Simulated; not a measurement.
## MnNi3 under changes of volume

One of the cells (11.596 Å³/atom); the others are scaled copies at fixed shape and fractional positions:

```
Ni Mn
1.0
     3.59300    0.00000    0.00000
     0.00000    3.59300    0.00000
     0.00000    0.00000    3.59300
Ni Mn
3 1
Direct
  0.50000 0.50000 0.00000
  0.50000 0.00000 0.50000
  0.00000 0.50000 0.50000
  0.00000 0.00000 0.00000
```

```yaml
Program: an electronic-structure code
Functional: r2SCAN
Potentials_or_basis: all-electron LAPW, scalar-relativistic
Cutoff: 273 eV (chosen from the basis error)
Basis_error_allowed: 0.002 eV/atom
k_mesh: 7 × 7 × 7
Occupations: fermi-dirac, width 0.05 eV
Spin: collinear spin, ferromagnetic start
Starting_moments: "[1.0, 1.0, 1.0, 4.0] μB"
```

```csv
volume (Å³/atom),energy over the lowest point (meV/atom),pressure (GPa),moment (μB per cell)
10.900,?,?,?
11.132,0.00,0.4,5.47
11.364,2.18,-3.2,5.56
11.596,9.12,-6.3,5.65
11.828,20.32,-9.2,5.72
12.060,35.49,-11.7,5.77
12.292,54.24,-14.0,5.82
```

**Question.** What does the run at 10.900 Å³/atom give?

**Answer.** Energy over the lowest point 3.25 meV/atom; pressure 4.5 GPa; moment 5.38 μB per cell.

Worked out: A Birch-Murnaghan fit of order 3 (a polynomial in V^(-2/3)) to the other rows has its minimum at 11.15 Å³/atom with B0 = V·E''(V) = 171 GPa and B' = 3.4. It gives 2.98 meV/atom at 10.900 Å³/atom, against the run's 3.25, and -dE/dV = 4.0 GPa, against 4.5. A parabola through the other rows of the moment, of slope 0.496 μB per Å³/atom there, extrapolates to 5.36 μB, against the run's 5.38.

Energies are extrapolated to zero smearing.

Timing: 7 timed runs behind this (r2SCAN single point; inputs of 4 atoms) took 11 to 13 s of wall time each (median 12 s), on 4 threads of Intel Xeon 6975P-C (Granite Rapids). Launch command: `dft run input.yaml --threads 4 --pin off --max-ram 12288MiB --backend cpu --events-out ev --progress --plain --runs-dir out`. The hosts were shared, so the times are rough. The program was a development build.
